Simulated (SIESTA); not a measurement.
Crystal: B2W.

```
CELL_PARAMETERS angstrom
3.02000 0.00000 0.00000
-1.51000 2.61540 0.00000
0.00000 0.00000 3.05000
ATOMIC_POSITIONS crystal
W 0.00000 0.00000 0.00000
B 0.66667 0.33333 0.50000
B 0.33333 0.66667 0.50000
```

* Program: SIESTA 5.4.2
* Task: single point
* Functional: PBE
* Potentials or basis: PseudoDojo 0.4 standard (PBE files)
* Basis: DZP (energy shift 0.002 Ry)
* Grid cutoff: 800 Ry
* Energy shift: 0.002 Ry
* k mesh: 10 × 10 × 9
* Occupations: fermi-dirac, width 0.05 eV
* Spin: no spin polarisation

On this cell: pressure 42.8 GPa; largest force under 0.003 eV/Å; band gap on the k mesh none (metal or under the smearing width).

The same run follows on a disturbed copy (atoms moved at random, drawn with an rms of 0.05 Å):

```
W B
1.0
     3.02000    0.00000    0.00000
    -1.51000    2.61540    0.00000
     0.00000    0.00000    3.05000
W B
1 2
Direct
  0.00077 0.00275 0.99415
  0.65802 0.32904 0.50565
  0.33901 0.68483 0.49488
```

What does the disturbed cell give?

The energy (extrapolated to zero smearing) moves by +13.3 meV/atom; pressure 43.6 GPa; largest force 1.099 eV/Å; band gap on the k mesh none (metal or under the smearing width).

Forces on the atoms (eV/Å):
```
W   -0.091  0.033  0.392
B    0.178  1.002 -0.416
B   -0.086 -1.036  0.023
```

Stress tensor (GPa, compression positive):
```
38.95  0.04 -0.16
 0.04 38.92 -0.20
-0.16 -0.20 52.83
```

Caveats: semicore shells carry a single zeta, which can move pressures by several GPa and volumes by a few percent; the basis of atomic orbitals isn't converged, which shifts pressures, moduli and gaps; the pressure on the cell as given is tens of GPa (some runs).

Cost: of two timed runs behind this (PBE single point; inputs of 3 atoms), the shorter needed 2.7 min of wall time and the longer 2.8 min, on one thread of Intel Xeon 6975P-C (Granite Rapids). Launch command of the longer: `siesta < B2W.fdf > B2W.out 2>&1`. The hosts were shared with other jobs.
